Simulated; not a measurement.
**Levels of theory for Ba2NF (I4_1/amd)**

All numbers come from a plane-wave code. The values are computed, non-magnetic, and not measurements.

Structure: Ba2NF (I4_1/amd) from a database of computed structures, at its r2SCAN minimum. It is tetragonal, I4_1/amd (No. 141); a = 5.679 Å, c = 11.487 Å in the conventional setting, 23.16 Å³ an atom. Ba is surrounded by 3 N at 2.65–2.85 Å and 3 F at 2.85–3.10 Å; N is surrounded by 6 Ba at 2.65–2.85 Å; F is surrounded by 6 Ba at 2.85–3.10 Å.

```yaml
crystal:
  lattice:
    - [-2.83955, 2.83955, 5.74367]
    - [2.83955, -2.83955, 5.74367]
    - [2.83955, 2.83955, -5.74367]
  atoms:
    - { symbol: Ba, position: [0.76951, 0.76951, 0.00000] }
    - { symbol: Ba, position: [0.23049, 0.23049, 0.00000] }
    - { symbol: Ba, position: [0.98049, 0.48049, 0.50000] }
    - { symbol: Ba, position: [0.51951, 0.01951, 0.50000] }
    - { symbol: N, position: [0.00000, 0.00000, 0.00000] }
    - { symbol: N, position: [0.75000, 0.25000, 0.50000] }
    - { symbol: F, position: [0.50000, 0.50000, 0.00000] }
    - { symbol: F, position: [0.25000, 0.75000, 0.50000] }
```

Relaxed lattice by functional, symmetry kept:
```csv
functional,k mesh,a (Å),c (Å),volume (Å³/atom)
PBE,6×6×6,5.702,11.670,23.72
r2SCAN,6×6×6,5.679,11.487,23.16
```

On this one geometry the levels give:

| level | k mesh | gap (eV) | kind | edges | least direct gap (eV) | rough cost |
| --- | --- | --- | --- | --- | --- | --- |
| PBE+SOC | 6×6×6 | 0.36 | indirect | Γ–M (0.54) → Γ | 0.40 | 5 core-minutes |
| r2SCAN | 6×6×6 | 0.54 | indirect | Γ–M (0.54) → Γ | 0.61 | 90 core-seconds |
| HSE06 | 4×4×4 | 1.16 | indirect | Γ–M (0.54) → Γ | 1.21 | 30 core-minutes |
| PBE0 | 4×4×4 | 1.84 | indirect | Γ–M (0.54) → Γ | 1.90 | 30 core-minutes |

PBE+SOC: smearing of 0.02 eV; the others have fixed occupations.
Wave cutoffs: 420 eV, 500 eV (r2SCAN).
Points off the special ones are mesh points or PBE's searched band edges, reused at the other levels. PBE's own run along the path (0.37 eV) came before the search for the edges and missed one, so it isn't listed.
Costs come from shared machines and give only the order. The runs had 4 threads of Intel(R) Xeon(R) Processor @ 2.50GHz (Skylake/Cascade Lake), on a shared host.

With HSE06 the valence top lies at Γ–M (0.54 of the way from Γ) and the conduction bottom at Γ, 1.16 eV higher; the smallest vertical gap, at Γ, is 1.21 eV.

Among these functionals the gap stays indirect.

Only the levels marked +SOC include spin-orbit coupling.
